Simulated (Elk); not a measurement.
## BeSe in Elk: tuning threads

Crystal: BeSe.

```
Se Be
1.0
     0.00000    2.53500    2.53500
     2.53500    0.00000    2.53500
     2.53500    2.53500    0.00000
Se Be
1 1
Direct
  0.75000 0.75000 0.75000
  0.00000 0.00000 0.00000
```

| Property | Result |
| --- | --- |
| Program | Elk 11.2.3 (patched build) |
| Task | tuning run |
| Functional | PBE |
| Potentials or basis | APW+lo |
| rgkmax | 8 |
| k mesh | 9 × 9 × 9 |
| Occupations | fermi-dirac, width 0.05 eV |
| Spin | no spin polarisation |

These are the settings of the first run; the series varies threads, with any setting tied to it.

Hardware: Arm Neoverse N1.

```tsv
threads	energy less the last converged row (meV/atom)	SCF cycles	wall time (s)	peak memory (GiB)
56	0.00	17	6.4	0.69
32	0.00	17	6.4	0.33
16	0.00	17	8.2	0.2
8	0.00	17	12	0.14
4	0.00	17	22	0.11
2	0.00	17	41	0.08
1	0.00	17	79	0.07
```

Fastest here: 56 (6.4 s), level within noise with 32; slowest of those that converged: 1 (79 s). These are single runs, one after another on one machine, so differences under about a fifth mean little.

Caveat: some core charge leaks from the spheres.
